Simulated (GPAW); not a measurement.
A run of GPAW 26.7.0 is set up as follows.

Contents of run.py:

```python
from ase.dft.bandgap import bandgap
from ase.io import read, write
from ase.units import GPa
from gpaw import GPAW, PW, setup_paths

setup_paths.insert(0, '.')

atoms = read('POSCAR')

calc = GPAW(mode=PW(450),
            xc='PBE',
            kpts={'size': (6, 6, 6), 'gamma': True},
            occupations={'name': 'fermi-dirac', 'width': 0.05},
            nbands=13,
            convergence={'density': 1e-05, 'energy': 1e-05},
            maxiter=80,
            txt='gpaw.txt')
atoms.calc = calc
energy = atoms.get_potential_energy()
forces = atoms.get_forces()
stress = atoms.get_stress()
calc.write('gs.gpw')
write('result.traj', atoms)
print(f'Energy: {energy:.6f} eV')
print('Forces (eV/A):')
print(forces.round(4))
print('Stress (GPa):', (stress / GPa).round(3))
print('Fermi level:', round(calc.get_fermi_level(), 4), 'eV')
print(f'Gap: {bandgap(calc)[0]:.4f} eV, direct: {bandgap(calc, direct=True)[0]:.4f} eV')
```

File POSCAR:

```
CsH
1.0
    0.0000000000      3.1880000000      3.1880000000
    3.1880000000      0.0000000000      3.1880000000
    3.1880000000      3.1880000000      0.0000000000
Cs H
1 1
Direct
    0.0000000000      0.0000000000      0.0000000000
    0.5000000000      0.5000000000      0.5000000000
```

Potentials or basis: PAW data sets generated in the run's folder for this functional, pw.

The run is started by

```bash
$ gpaw-setup -f PBE Cs H
$ OMP_NUM_THREADS=1 python run.py
```

(1) What does it give for the band gap on the k mesh?

(2) Predict the pressure.

Results:

(1) 2.32 eV, direct.

(2) 0.2 GPa.

Caveat: the cutoff is short for stress and forces, so pressures can be off by a GPa or more; spin-orbit coupling is left out, which moves the levels of the heavy elements.

Timing: the PBE single point behind this (2 atoms in its input) took 11 s on one thread of Arm Neoverse V1. The host was shared, so the time is rough.
